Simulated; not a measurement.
# NbN, one cell by several methods

```
Nb N
1.0
     2.98665    0.00000    0.00000
    -1.49333    2.58652    0.00000
     0.00000    0.00000    5.57468
Nb N
2 2
Cartesian
  0.0000 1.7243 1.3937
  1.4933 0.8622 4.1810
  0.0000 0.0000 0.0000
  0.0000 0.0000 2.7873
```

Atoms are numbered in the order listed.

The conventional cell has a = 2.987 Å, b = 2.987 Å, c = 5.575 Å, α = 90.00°, β = 90.00°, γ = 120.00°. Nb (atom 1) is surrounded by 6 N at 2.22 Å. N (atom 3) has 6 Nb at 2.22 Å as nearest neighbours.

The geometry is COD entry 1539168, unchecked; take it as a test cell. The listed cell was then made from it by scaling, straining or moving an atom.

Levels of theory: DFT, PBE, PAW with the program's default frozen-core files, scalar-relativistic; DFT, PBE, all-electron PAW with datasets made for the crystal, scalar-relativistic; DFT, PBE, all-electron LAPW, scalar-relativistic.

For PAW: a Γ-centred 14×14×7 k mesh, Fermi–Dirac smearing of 0.05 eV, cutoff 420 eV, no spin polarisation. The crystal-made all-electron datasets (AE datasets) take a cutoff of 340 eV at this cell. LAPW targets a basis error of 0.5 meV/atom. The runs share mesh, smearing and spin set-up. Plane-wave (PAW) pressures include the program's estimate of the Pulay term.

Stress and pressure are positive in compression.

The change that made this cell: volume scaled by 1.02.

No spin–orbit coupling: at heavy atoms the gradients can be off by tens of per cent for that reason.

In a metal, gradients converge slowly with the k mesh: the values move by tens of per cent from one mesh to another, at times in sign, so only the comparison on one mesh counts.

```csv
quantity,PAW,AE datasets,LAPW
pressure (GPa),-1.03,-1.01,-1.02
field gradient Vzz at Nb1 (10²¹ V/m²),3.91,3.95,–
field gradient Vzz at N3 (10²¹ V/m²),-0.77,-0.77,–
```

PAW's pressure differs from the LAPW value by -0.02 GPa.

Run times: 3 timed runs behind this (inputs of 4 atoms) took 6.7 to 69 s of wall time each, on one thread of Intel Xeon Platinum 8375C (Ice Lake). Launch command: `dft run input.yaml --threads 1 --pin off --max-ram 4096MiB --backend cpu --events-out ev --progress --plain --runs-dir out`. The hosts were shared, and the program was a development build.
